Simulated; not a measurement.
# AlClO: relaxation and properties, part 2 of 3

Aim: for AlClO, relax cell and atoms, see whether it has a gap, which orbitals make up the states near it and how charge is shared and get the carriers' masses.

DFT r2SCAN, scalar-relativistic, plane waves, PAW.

## (4) The relaxation

Contents of input.yaml:

```yaml
crystal:
  lattice:
    - [3.1499272936, 0.0, 0.0]
    - [0.0, 3.6195719226, 0.0]
    - [0.0, 0.0, 8.0572725317]
  atoms:
    - { symbol: Al, position: [0.0, 0.5, 0.1019676131] }
    - { symbol: Al, position: [0.5, 0.0, 0.8980323869] }
    - { symbol: Cl, position: [0.5, 0.5, 0.3098440573] }
    - { symbol: Cl, position: [0.0, 0.0, 0.6901559427] }
    - { symbol: O, position: [0.5, 0.5, 0.9523243553] }
    - { symbol: O, position: [0.0, 0.0, 0.0476756447] }
basis:
  ecutwfc: 500
kpoints:
  mp_grid: { grid: [8, 6, 4] }
hamiltonian:
  xc: r2scan
scf:
  occupations: { method: gaussian, width: 0.02 }
output:
  forces: true
  stress: true
  eigenvalues: true
relax:
  adjacent_minimum: "off"
  f_tol: 0.005
  max_steps: 80
  cell: { stress_tol: 0.05 }
```

Command:

```bash
dft run input.yaml --threads 1 --pin off --max-ram 2560MiB --backend cpu --events-out ev --progress --plain --runs-dir out
```

Standard output:

```text
Warning: RAYON_NUM_THREADS=1 ignored (pool sized by the plan → 1); use --threads N
Engine: dft, aarch64-unknown-linux-gnu
Pseudopotentials: kind: paw
Pseudopotential: Al, paw, valence charge 3, recommended cutoff 500 eV (meta_gga), Al.paw
Pseudopotential: Cl, paw, valence charge 7, recommended cutoff 500 eV (meta_gga), Cl.paw
Pseudopotential: O, paw, valence charge 6, recommended cutoff 500 eV (meta_gga), O.paw
Functional definition: r2SCAN
  parameter k0 = 0.174
  parameter k1 = 0.065
  parameter a1 = 4.9479
  exchange = r2scan_x(k0 = k0, k1 = k1, a1 = a1)
  correlation = r2scan_c
Crystal: 6 atoms, lattice volume = 91.864 Å³
Basis set: ecut = 500 eV, 2347 PW (Γ), exchange–correlation on 96×108×240 points (64 copies of the dense FFT grid, shifted against one another)
Bands: 22, of which v1, the nominal top of the filled ones, is band 16 counted from 1 (15 counted from 0)
Symmetry: 8 space group operations
Space group: Pmmn (ITA 59), of the structure as read, at distance tolerance 4.5e-5 Å
k-points: 60 of 192
Non-local potential: Al, projectors of the file, l = 0: 2, l = 1: 2, l = 2: 1
Non-local potential: Cl, projectors of the file, l = 0: 2, l = 1: 2, l = 2: 2
Non-local potential: O, projectors of the file, l = 0: 2, l = 1: 2, l = 2: 1
PAW form: soft (Blöchl's): semilocal exchange-correlation on the pseudo side does not see the compensation charge
PAW frozen core: Al, regenerated for the run's functional (the file was generated under x = pbe(κ = 0.804, μ = 0.2195149727645171), c = pbe(β = 0.06672455060314922))
PAW frozen core: Cl, regenerated for the run's functional (the file was generated under x = pbe(κ = 0.804, μ = 0.2195149727645171), c = pbe(β = 0.06672455060314922))
PAW frozen core: O, regenerated for the run's functional (the file was generated under x = pbe(κ = 0.804, μ = 0.2195149727645171), c = pbe(β = 0.06672455060314922))
PAW one-centre angular grid: Al, 302 points (default); XC on 160 Gauss nodes
PAW one-centre angular grid: Cl, 302 points (default); XC on 160 Gauss nodes
PAW one-centre angular grid: O, 302 points (default); XC on 160 Gauss nodes
Initial density: superposition of atomic densities (neutral atoms: chi_scale 0, normalization atom), corrected by the library's trained network
Initial wavefunctions: pseudopotential atomic-orbital guess
Functional: x = r2scan, c = r2scan; τ floored in thin density (d = 2e-4 eV/Å³)
SCF iter   1: F=—  HF=-4395.372261 eV  |F-HF|=—  |Δ(HF+E_count)|=         —  Δρ=6.12e-3  dr2=3.04e-2  dr2_τ=2.28e-1  ethr=1.77e-3  ⟨swp⟩=7.6  Hψ=7994  notcnv=0
preconditioner: auto → none  [insulator: Δε(μ)=6.552 eV  Ē_g=15.751 eV  σ=0.020 eV  W_gap=1.00  n_scr=16 (ndim 8)  ℏωp=21.9 eV  f_vac=0.073  D(μ)=0.00/eV (n_scr^D=0)  ε∞_Penn≈2.9]
SCF iter   2: F=—  HF=-4395.608963 eV  |F-HF|=—  |Δ(HF+E_count)|=   2.37e-1  Δρ=3.73e-3  dr2=6.54e-3  dr2_τ=5.81e-4  ethr=9.50e-5  ⟨swp⟩=3.0  Hψ=3270  notcnv=0  defer=103
SCF iter   3: F=—  HF=-4395.608643 eV  |F-HF|=—  |Δ(HF+E_count)|=   3.19e-4  Δρ=9.55e-4  dr2=1.48e-3  dr2_τ=1.01e-4  ethr=2.04e-5  ⟨swp⟩=2.4  Hψ=2198  notcnv=0  defer=103
SCF iter   4: F=—  HF=-4395.608415 eV  |F-HF|=—  |Δ(HF+E_count)|=   2.28e-4  Δρ=3.83e-4  dr2=4.12e-4  dr2_τ=2.61e-5  ethr=4.62e-6  ⟨swp⟩=2.1  Hψ=2111  notcnv=0  defer=103
SCF iter   5: F=—  HF=-4395.608311 eV  |F-HF|=—  |Δ(HF+E_count)|=   1.04e-4  Δρ=1.07e-4  dr2=9.44e-6  dr2_τ=6.84e-7  ethr=1.29e-6  ⟨swp⟩=2.0  Hψ=1583  notcnv=0  defer=103
SCF iter   6: F=—  HF=-4395.608313 eV  |F-HF|=—  |Δ(HF+E_count)|=   2.00e-6  Δρ=4.29e-5  dr2=1.39e-6  dr2_τ=6.83e-8  ethr=2.95e-8  ⟨swp⟩=2.0  Hψ=1982  notcnv=0  defer=103
SCF iter   7: F=-4395.608313 eV  HF=-4395.608313 eV  |F-HF|=3.11e-8  |Δ(HF+E_count)|=   3.87e-7  Δρ=1.07e-5  dr2=7.23e-8  dr2_τ=1.24e-8  ethr=3.13e-10  ⟨swp⟩=9.4  Hψ=7041  notcnv=0
SCF 1 converged in 7 iterations: F = -4395.608313 eV  dr2 = 7.23e-8
relax step   1: F+E_penalty+E_count = -4395.60831331 eV  Δ(F+E_penalty+E_count) = +0.000e0 eV  max|allowed force component| = 9.327e-3 eV/Å  Δτ_max = 0.0000 Å  P = -0.035 GPa  Ω = 91.864 Å³  (7 SCF iters, dr2 threshold 1.00e-7 eV, accepted)
Crystal: 6 atoms, lattice volume = 91.990 Å³
Basis set: ecut = 500 eV, 2351 PW (Γ), exchange–correlation on 96×108×240 points (64 copies of the dense FFT grid, shifted against one another)
Initial density: handed on by an earlier stage of this run
Initial wavefunctions: those handed on with the density
iter 1 solved again at ethr=1.07e-7 eV; its pass at ethr=3.10e-3 eV (dr2=3.43e-5 eV) is discarded
SCF iter   1: F=—  HF=-4395.608157 eV  |F-HF|=—  |Δ(HF+E_count)|=         —  Δρ=2.29e-4  dr2=3.43e-5  dr2_τ=4.63e-4  ethr=1.07e-7  ⟨swp⟩=3.2  Hψ=8493  notcnv=0
preconditioner: auto → none  [insulator: Δε(μ)=6.636 eV  Ē_g=15.710 eV  σ=0.020 eV  W_gap=1.00  n_scr=16 (ndim 8)  ℏωp=21.9 eV  f_vac=0.076  D(μ)=0.00/eV (n_scr^D=0)  ε∞_Penn≈2.9]
SCF iter   2: F=—  HF=-4395.608341 eV  |F-HF|=—  |Δ(HF+E_count)|=   1.84e-4  Δρ=1.25e-4  dr2=8.48e-6  dr2_τ=7.31e-7  ethr=1.07e-7  ⟨swp⟩=2.0  Hψ=2519  notcnv=0
SCF iter   3: F=—  HF=-4395.608346 eV  |F-HF|=—  |Δ(HF+E_count)|=   4.76e-6  Δρ=4.96e-5  dr2=2.22e-6  dr2_τ=1.61e-7  ethr=2.65e-8  ⟨swp⟩=2.5  Hψ=1979  notcnv=0
SCF iter   4: F=—  HF=-4395.608346 eV  |F-HF|=—  |Δ(HF+E_count)|=   4.66e-8  Δρ=1.91e-5  dr2=3.82e-7  dr2_τ=3.22e-8  ethr=6.94e-9  ⟨swp⟩=2.2  Hψ=1810  notcnv=0
SCF iter   5: F=-4395.608346 eV  HF=-4395.608346 eV  |F-HF|=3.93e-9  |Δ(HF+E_count)|=   1.59e-8  Δρ=4.99e-6  dr2=9.18e-9  dr2_τ=9.91e-10  ethr=8.95e-11  ⟨swp⟩=3.5  Hψ=5658  notcnv=0
SCF 2 converged in 5 iterations: F = -4395.608346 eV  dr2 = 9.18e-9
relax step   2: F+E_penalty+E_count = -4395.60834589 eV  Δ(F+E_penalty+E_count) = -3.259e-5 eV  max|allowed force component| = 3.385e-3 eV/Å  Δτ_max = 0.0042 Å  P = -0.008 GPa  Ω = 91.990 Å³  energy of the carried Pulay correction = -2.640e-5 eV  (5 SCF iters, dr2 threshold 2.87e-8 eV, accepted)
Crystal: 6 atoms, lattice volume = 92.134 Å³
iter 1 solved again at ethr=1.21e-7 eV; its pass at ethr=3.10e-3 eV (dr2=3.88e-5 eV) is discarded
SCF iter   1: F=—  HF=-4395.608126 eV  |F-HF|=—  |Δ(HF+E_count)|=         —  Δρ=2.41e-4  dr2=3.95e-5  dr2_τ=5.17e-4  ethr=1.21e-7  ⟨swp⟩=3.2  Hψ=8444  notcnv=0
preconditioner: auto → none  [insulator: Δε(μ)=6.638 eV  Ē_g=15.709 eV  σ=0.020 eV  W_gap=1.00  n_scr=16 (ndim 8)  ℏωp=21.9 eV  f_vac=0.077  D(μ)=0.00/eV (n_scr^D=0)  ε∞_Penn≈2.9]
SCF iter   2: F=—  HF=-4395.608335 eV  |F-HF|=—  |Δ(HF+E_count)|=   2.09e-4  Δρ=1.36e-4  dr2=1.15e-5  dr2_τ=8.51e-7  ethr=1.21e-7  ⟨swp⟩=2.0  Hψ=2582  notcnv=0
SCF iter   3: F=—  HF=-4395.608338 eV  |F-HF|=—  |Δ(HF+E_count)|=   2.21e-6  Δρ=5.66e-5  dr2=3.07e-6  dr2_τ=2.38e-7  ethr=3.60e-8  ⟨swp⟩=2.4  Hψ=1964  notcnv=0
SCF iter   4: F=—  HF=-4395.608335 eV  |F-HF|=—  |Δ(HF+E_count)|=   2.17e-6  Δρ=1.97e-5  dr2=2.73e-7  dr2_τ=3.27e-8  ethr=9.59e-9  ⟨swp⟩=2.3  Hψ=1842  notcnv=0
SCF iter   5: F=—  HF=-4395.608335 eV  |F-HF|=—  |Δ(HF+E_count)|=   8.01e-8  Δρ=5.33e-6  dr2=1.07e-8  dr2_τ=1.12e-9  ethr=8.52e-10  ⟨swp⟩=2.2  Hψ=2110  notcnv=0
SCF iter   6: F=—  HF=-4395.608335 eV  |F-HF|=—  |Δ(HF+E_count)|=   5.15e-9  Δρ=8.98e-7  dr2=3.79e-10  dr2_τ=4.75e-11  ethr=3.36e-11  ⟨swp⟩=2.0  Hψ=2040  notcnv=0
SCF iter   7: F=-4395.608335 eV  HF=-4395.608335 eV  |F-HF|=6.37e-12  |Δ(HF+E_count)|=  4.68e-10  Δρ=1.13e-7  dr2=7.78e-12  dr2_τ=7.68e-13  ethr=1.00e-12  ⟨swp⟩=5.0  Hψ=5094  notcnv=0
SCF 3 converged in 7 iterations: F = -4395.608335 eV  dr2 = 7.78e-12
relax step   3: F+E_penalty+E_count = -4395.60833547 eV  Δ(F+E_penalty+E_count) = +1.042e-5 eV  max|allowed force component| = 1.848e-3 eV/Å  Δτ_max = 0.0044 Å  P = +0.007 GPa  Ω = 92.134 Å³  energy of the carried Pulay correction = -5.647e-5 eV  (7 SCF iters, accepted)
Initial wavefunctions: pseudopotential atomic-orbital guess (no wavefunctions were taken with the density)
iter 1 solved again at ethr=9.31e-7 eV; its pass at ethr=3.10e-3 eV (dr2=2.98e-4 eV) is discarded
SCF iter   1: F=—  HF=-4395.608371 eV  |F-HF|=—  |Δ(HF+E_count)|=         —  Δρ=4.09e-5  dr2=3.14e-8  dr2_τ=1.95e-8  ethr=9.31e-7  ⟨swp⟩=3.1  Hψ=11560  notcnv=0
eigensolver tolerance schedule: the retry pair's looser diagonalisation over-reported the residual by 9476.40 of it (diagonalisation noise at an unbounded share of the residual, at the tolerance the schedule requests for it); recorded, not acted on — ethr = c·dr2/N_el stays at c = 1.0e-1
preconditioner: auto → none  [insulator: Δε(μ)=6.641 eV  Ē_g=15.714 eV  σ=0.020 eV  W_gap=1.00  n_scr=16 (ndim 8)  ℏωp=21.9 eV  f_vac=0.077  D(μ)=0.00/eV (n_scr^D=0)  ε∞_Penn≈2.9]
SCF iter   2: F=—  HF=-4395.608386 eV  |F-HF|=—  |Δ(HF+E_count)|=   1.53e-5  Δρ=2.05e-5  dr2=9.88e-9  dr2_τ=1.78e-7  ethr=9.82e-11  ⟨swp⟩=3.1  Hψ=3149  notcnv=0
SCF iter   3: F=—  HF=-4395.608386 eV  |F-HF|=—  |Δ(HF+E_count)|=   4.68e-7  Δρ=5.08e-6  dr2=8.08e-9  dr2_τ=8.60e-9  ethr=3.09e-11  ⟨swp⟩=2.0  Hψ=2280  notcnv=0
SCF iter   4: F=—  HF=-4395.608386 eV  |F-HF|=—  |Δ(HF+E_count)|=   2.51e-8  Δρ=5.78e-7  dr2=1.20e-10  dr2_τ=1.04e-10  ethr=2.52e-11  ⟨swp⟩=2.0  Hψ=2020  notcnv=0
SCF iter   5: F=-4395.608386 eV  HF=-4395.608386 eV  |F-HF|=4.55e-12  |Δ(HF+E_count)|=  3.81e-10  Δρ=1.53e-7  dr2=1.87e-11  dr2_τ=2.99e-12  ethr=1.00e-12  ⟨swp⟩=5.4  Hψ=5149  notcnv=0
SCF 4 converged in 5 iterations: F = -4395.608386 eV  dr2 = 1.87e-11
relax step   4: F+E_penalty+E_count = -4395.60838633 eV  Δ(F+E_penalty+E_count) = -5.086e-5 eV  max|allowed force component| = 1.849e-3 eV/Å  Δτ_max = 0.0000 Å  P = +0.007 GPa  Ω = 92.134 Å³  stress off target by 1.49e-2 GPa  SCF on the basis re-selected at this cell (its energy is not comparable with the rows above)  (5 SCF iters)
basis re-selected at this cell: Δ(F+E_penalty+E_count) = -5.086e-5 eV, ΔP = -0.001 GPa vs the last step (what re-selecting the basis moved, of the pressure what is left beyond the Pulay correction that the steps carried, after the strain that the cell walked since its last selection, with what the two solves' SCF thresholds leave and, on support functions, any second-order correction that the steps lacked; it is no measure of the basis error at this ecutwfc). This SCF's stress stands 1.49e-2 GPa from its target on what of the cell is left free (relax.cell.stress_tol is 5.00e-2 GPa) and its largest allowed force component is 1.85e-3 eV/Å (relax.f_tol is 5.00e-3 eV/Å): within both
SCF converged after 5 iterations
Free energy (F): -4395.608386 eV
Harris-Foulkes:  -4395.608386 eV  (|F-HF|=4.55e-12)
Internal energy: -4395.608386 eV  (E = F + TS)
E sigma→0 (E₀):  -4395.608386 eV
Fermi energy:    6.373816 eV
--- Per-component energies (eV) ---
  E_band       = -95.577605
  E_kinetic    = 737.055391
  E_local      = -1878.283565  (includes V_loc(G=0)·N_el)
  E_nonlocal   = 168.004334
  E_hartree    = 735.219608
  E_xc         = -434.072771
  E_vxc        = -551.265861  (∫ρ·V_xc dr)
  E_paw        = -2600.078935  (= ΣΔE_a)
  E_vpaw       = -72.418211  (= ΣTr[D̂ρ^β])
  E_aug_tail   = 0.002158  (compensation charges beyond the density's cutoff)
  E_vtau       = 30.888847  (kinetic-family band-sum trace: ∫τ·v_τ [+ j·A + Jᵃ·Aᵃ] dr)
  E_ewald      = -1122.997694
  E_core_change = -0.456912  (= ΣΔE_core)
  E_smearing   = -0.000000  (= −TS)
  E_closure    = -0.000000  (closes the sum)
  Σ components = -4395.608386   (vs F -4395.608386, Δ=0.00e0)
--- Forces (eV/Å), atoms counted from 1 ---
  atom   1  Al     0.00000000    -0.00000000    -0.00154782
  atom   2  Al     0.00000000     0.00000000     0.00154782
  atom   3  Cl     0.00000000     0.00000000     0.00184916
  atom   4  Cl     0.00000000     0.00000000    -0.00184916
  atom   5  O      0.00000000     0.00000000     0.00182513
  atom   6  O      0.00000000     0.00000000    -0.00182513
  max |Σ_I F_I| component: 0.00e0 eV/Å
--- Stress (GPa, compression-positive) ---
       -0.004021       0.000000      -0.000000
        0.000000       0.014943       0.000000
       -0.000000       0.000000       0.009437
  P = ⅓ Tr σ = 0.0068 GPa (0.068 kbar)
--- Band table (eV; the first three rows and the last of 60) ---
  k-point 0: bands = ["-17.0404", "-14.4296", "-11.3986", "-11.3510", "-2.9650", "-1.8607", "-1.0078", "-0.0949", "0.6569", "1.0066", "2.1233", "2.5198", "2.5480", "2.7263", "2.7297", "2.7901", "9.6941", "10.9125", "11.7405", "12.6627", "13.5491", "13.9650"]
  k-point 1: bands = ["-17.0403", "-14.4296", "-11.4761", "-11.2699", "-2.9647", "-1.9863", "-1.0076", "0.1546", "0.7325", "1.0005", "2.1173", "2.2774", "2.5446", "2.7095", "2.7247", "2.8019", "10.0103", "10.9136", "11.7704", "12.5559", "13.0992", "14.1103"]
  k-point 2: bands = ["-17.0402", "-14.4297", "-11.5151", "-11.2272", "-2.9645", "-2.0915", "-1.0073", "0.3420", "0.9581", "0.9944", "1.9015", "2.1114", "2.5764", "2.6858", "2.7211", "2.8124", "10.4967", "10.8291", "11.6475", "12.4488", "13.0612", "13.5154"]
  k-point 59: bands = ["-15.4163", "-15.4163", "-10.4743", "-10.4743", "-3.9599", "-3.9599", "-0.7626", "-0.7626", "-0.4454", "-0.4454", "1.4098", "1.4098", "1.9803", "1.9803", "2.2102", "2.2102", "10.9788", "10.9788", "11.5896", "11.5896", "14.2163", "14.2163"]
--- Relaxed structure (3 steps of the walk, 3 accepted, 1 SCFs on fresh bases) ---
  F+E_penalty+E_count = -4395.60838633 eV   max|allowed force component| = 1.849e-3 eV/Å   (the final SCF, on the basis selected at the relaxed cell)
  cell:  # Å, volume = 92.1336 Å³
    - [3.1484585616591088, -5.882164167997542e-34, -8.403091668567917e-35]
    - [-6.566057704029809e-34, 3.619737091242688, -6.372938359793638e-34]
    - [-2.149446427543708e-34, -1.4186346421788474e-33, 8.084308218601679]
  atoms:
    - { symbol: Al, position: [1.9266112948624273e-35, 0.5000000000000001, 0.10164886244804656] }
    - { symbol: Al, position: [0.5000000000000001, -5.77814060255141e-35, 0.8983511375519537] }
    - { symbol: Cl, position: [0.5000000000000001, 0.5000000000000001, 0.3087813146319942] }
    - { symbol: Cl, position: [-3.9009898119115256e-35, -1.101587956601528e-34, 0.6912186853680061] }
    - { symbol: O, position: [0.5000000000000001, 0.5000000000000001, 0.9524621548604719] }
    - { symbol: O, position: [6.846635180089618e-36, 2.5773001248790477e-35, 0.04753784513952849] }
```

Wall time 69 s (1 thread of Arm Neoverse V1, shared host); peak memory 0.59 GiB.

Step by step:

| step | energy from step 1 (eV/cell) | largest force component (eV/Å) | pressure (GPa) | volume (Å³) |
| --- | --- | --- | --- | --- |
| 1 | 0.0000 | 0.0093 | -0.04 | 91.86 |
| 2 | 0.0000 | 0.0034 | -0.01 | 91.99 |
| 3 | 0.0000 | 0.0018 | 0.01 | 92.13 |
| 4 | -0.0001 | 0.0018 | 0.01 | 92.13 |

Step 1 is the start. Step 4 repeats the geometry before it on a plane-wave basis chosen anew for that cell, so its energy need not be comparable with the rows above.

|  | before | after | change |
| --- | --- | --- | --- |
| a (Å) | 3.150 | 3.148 | 0.0 % |
| b (Å) | 3.620 | 3.620 | 0.0 % |
| c (Å) | 8.057 | 8.084 | +0.3 % |
| volume (Å³/atom) | 15.31 | 15.36 | +0.3 % |
| shortest distance (Å) | 1.862 | 1.862 | 0.0 % |
| space group (0.01 Å) | Pmmn | Pmmn | same |

Forces and stress were held to the start's 8 operations: a distortion of lower symmetry was not tested.

[end of part 2 of 3]
